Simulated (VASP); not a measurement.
## Zn2SeS: work function with PBE

Zn2SeS, a slab with vacuum:

```
S Zn Se
1.0
     3.90750    0.00000    0.00000
    -1.95375    3.38399    0.00000
     0.00000    0.00000   25.43842
S Zn Se
2 4 2
Direct
  0.00000 0.00000 0.29483
  0.66667 0.33333 0.54578
  0.33333 0.66667 0.32321
  0.66667 0.33333 0.45422
  0.00000 0.00000 0.57415
  0.33333 0.66667 0.70517
  0.33333 0.66667 0.41968
  0.00000 0.00000 0.67063
```

The cell isn't the ideal one: the (0 0 1) slab of Zn2SeS, cut from the database cell, not relaxed.

* Program: VASP 6.6.1
* Task: work function
* Functional: PBE
* Potentials or basis: VASP PAW PBE potentials, release 64 (S, Zn, Se)
* Cutoff: 520 eV
* k mesh: 8 × 8 × 1
* Occupations: gaussian, width 0.05 eV
* Spin: no spin polarisation
* Dipole correction: yes
* Further INCAR settings: ALGO = Fast; EDIFF = 1e-06

```json
{
 "Largest force": "0.856 eV/Å",
 "Band gap on the k mesh": "none (metal or under the smearing width)",
 "Work function of the upper face": "3.06 eV",
 "Work function of the lower face": "6.98 eV"
}
```

Forces in eV/Å, atoms in the order of the input:
```
S    0.000  0.000  0.224
S    0.000  0.000  0.640
Zn   0.000  0.000 -0.833
Zn   0.000  0.000 -0.518
Zn   0.000  0.000 -0.710
Zn   0.000  0.000 -0.233
Se   0.000  0.000  0.574
Se   0.000  0.000  0.856
```

Levels at points of the mesh, in eV from the Fermi level:
```
           k point  band 34  band 35  band 36  band 37  band 38  band 39
(0.00, 0.00, 0.00)    -0.46    -0.05     0.21     0.21     1.29     1.59
(0.50, 0.00, 0.00)    -1.68    -0.83    -0.36     0.05     1.64     2.25
```

Wall time 5 min on 1 thread of Intel(R) Xeon(R) 6975P-C (Granite Rapids) (shared host), peak memory 0.51 GiB.
